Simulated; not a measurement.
The system is LaNi2Ge2.

```
La Ge Ni
1.0
    -2.09217    2.09217    4.94078
     2.09217   -2.09217    4.94078
     2.09217    2.09217   -4.94078
La Ge Ni
1 2 2
Direct
  0.00000 0.00000 0.00000
  0.36339 0.36339 0.00000
  0.63661 0.63661 0.00000
  0.75000 0.25000 0.50000
  0.25000 0.75000 0.50000
```

The cell is a database's computed one.

| Quantity | Value |
| --- | --- |
| Program | unnamed code |
| Task | single point |
| Functional | PBEsol |
| Potentials or basis | built-in PAW |
| Cutoff | 420 eV (not typed: the program's choice for these potentials) |
| k mesh | 9 × 9 × 9 |
| Occupations | fermi-dirac, width 0.05 eV |
| Spin | collinear spin, ferromagnetic start |
| Starting moments | [0.0, 0.0, 0.0, 1.0, 1.0] μB |

On this cell: pressure -2.6 GPa; largest force 0.068 eV/Å; net moment 0.00 μB per cell; band gap on the k mesh none (metal or under the smearing width).

The same run follows on a disturbed copy (atoms moved at random, drawn with an rms of 0.05 Å):

```
La Ge Ni
1.0
    -2.09217    2.09217    4.94078
     2.09217   -2.09217    4.94078
     2.09217    2.09217   -4.94078
La Ge Ni
1 2 2
Direct
  0.00850 0.99895 0.00126
  0.37136 0.35189 0.99243
  0.62676 0.63134 0.99773
  0.74173 0.25841 0.49029
  0.24027 0.73511 0.48312
```

What changes?

The energy (extrapolated to zero smearing) moves by +11.0 meV/atom; pressure -3.0 GPa; largest force 0.674 eV/Å; net moment 0.00 μB per cell; band gap on the k mesh none (metal or under the smearing width).

Forces on the atoms (eV/Å):
```
La  -0.025 -0.160 -0.197
Ge   0.152 -0.573 -0.099
Ge  -0.041  0.055  0.519
Ni   0.020  0.567 -0.363
Ni  -0.106  0.110  0.140
```

Stress tensor (GPa, compression positive):
```
-3.85  0.03 -0.17
 0.03 -2.27 -0.66
-0.17 -0.66 -2.83
```

Caveats: the PAW data sets come from PBE, with cores solved anew for the run's functional, which leaves a small shift of forces and pressure; the starting moments weren't kept.

Of two timed runs behind this (PBEsol single point; inputs of 5 atoms), the shorter took 31 s of wall time and the longer 5.2 min, on 2 threads of Arm Neoverse V2. Launch command: `dft run input.yaml --threads 2 --pin off --max-ram 5632MiB --backend cpu --events-out ev --progress --plain --runs-dir out`. The hosts were shared, and the program was a development build.
